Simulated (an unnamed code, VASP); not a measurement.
This is a calculation of AlN for the unnamed code.

File input.yaml:

```yaml
crystal:
  lattice:
    - [0.0, 2.1839935596, 2.1839935596]
    - [2.1839935596, 0.0, 2.1839935596]
    - [2.1839935596, 2.1839935596, 0.0]
  atoms:
    - { symbol: Al, position: [0.0, 0.0, 0.0] }
    - { symbol: "N", position: [0.25, 0.25, 0.25] }
hamiltonian:
  xc: blyp
  pseudopotentials: { kind: paw }
  dispersion: d4
kpoints:
  mp_grid: { grid: [10, 10, 10] }
scf:
  occupations: { method: fermi_dirac, width: 0.05 }
output:
  forces: true
  stress: true
relax:
  f_tol: 0.01
  max_steps: 40
  cell: { stress_tol: 0.05 }
```

Potentials or basis: unnamed-code PAW.

Launch:

```console
$ dft run input.yaml --threads 2 --pin off --max-ram 5632MiB --backend cpu --events-out ev --progress --plain --runs-dir out
```

Translate it to VASP 6.6.1. Potentials there: VASP PAW PBE potentials, release 64 (Al, N).

As run (the cutoff follows the program's own potentials):

The input INCAR:

```
SYSTEM = AlN
PREC     = Accurate       ! precision mode
ENCUT    = 600            ! plane-wave cutoff, eV
EDIFF    = 1E-6           ! SCF threshold, eV
ISMEAR   = -1             ! smearing method
SIGMA    = 0.05           ! smearing width, eV
LREAL    = .FALSE.        ! projectors in reciprocal space
LASPH    = .TRUE.         ! aspherical terms in the spheres
NELM     = 80             ! most SCF steps
ALGO     = Normal         ! electronic algorithm
ISIF     = 3              ! what is computed and relaxed
LWAVE    = .FALSE.        ! write WAVECAR
LCHARG   = .FALSE.        ! write CHGCAR
GGA      = B5             ! functional
ALDAX    = 1.0          
AGGAX    = 1.0          
AGGAC    = 1.0          
ALDAC    = 0.0          
IVDW     = 13             ! dispersion correction
VDW_S6   = 1.0          
VDW_S8   = 2.34076671   
VDW_A1   = 0.44488865   
VDW_A2   = 4.0933009    
IBRION   = 2              ! ionic algorithm
NSW      = 60             ! ionic steps
EDIFFG   = -0.01          ! ionic threshold
```

File KPOINTS:

```
regular mesh
0
G
  10 10 10
  0 0 0
```

Contents of POSCAR:

```
AlN
1.0
    0.0000000000      2.1839935596      2.1839935596
    2.1839935596      0.0000000000      2.1839935596
    2.1839935596      2.1839935596      0.0000000000
Al N
1 1
Direct
    0.0000000000      0.0000000000      0.0000000000
    0.2500000000      0.2500000000      0.2500000000
```

Potentials or basis: VASP PAW PBE potentials, release 64 (Al, N).

Run with:

```bash
$ cat potpaw_PBE.64/Al/POTCAR potpaw_PBE.64/N/POTCAR > POTCAR
$ mpirun -np 1 vasp_std > vasp.out
```

Both were run:

|  | VASP | unnamed code | unnamed code less VASP |
| --- | --- | --- | --- |
| relaxed volume (Å³/atom) | 10.34 | 10.33 | -0.016 |
| relaxed cell length with the largest relative difference (Å) | 3.081 | 3.079 | -0.0015 |

Caveats: the PAW data sets were made with another functional, which shifts forces and pressure a little (VASP); the plane-wave basis is chosen anew once the cell has moved, so the energies of steps on either side of that aren't comparable (unnamed code); the pressure holds a Pulay correction of +0.6 GPa for the finite cutoff (unnamed code); the PAW data sets come from PBE, with cores solved anew for the run's functional, which leaves a small shift of forces and pressure (unnamed code). BLYP gaps usually lie below the measured ones, often by a third to a half. A k mesh can miss the band edges.

Time and hardware:

- unnamed code: 5.7 s of wall time on 2 threads of an Intel Xeon at 2.5 GHz (Skylake/Cascade Lake), started by `dft run input.yaml --threads 2 --pin off --max-ram 5632MiB --backend cpu --events-out ev --progress --plain --runs-dir out`.

Each run was timed once on a shared host, so it is rough. The unnamed code's time covers its whole relaxation, of 4 steps. The unnamed code was a development build. These times show the scale of the cost.
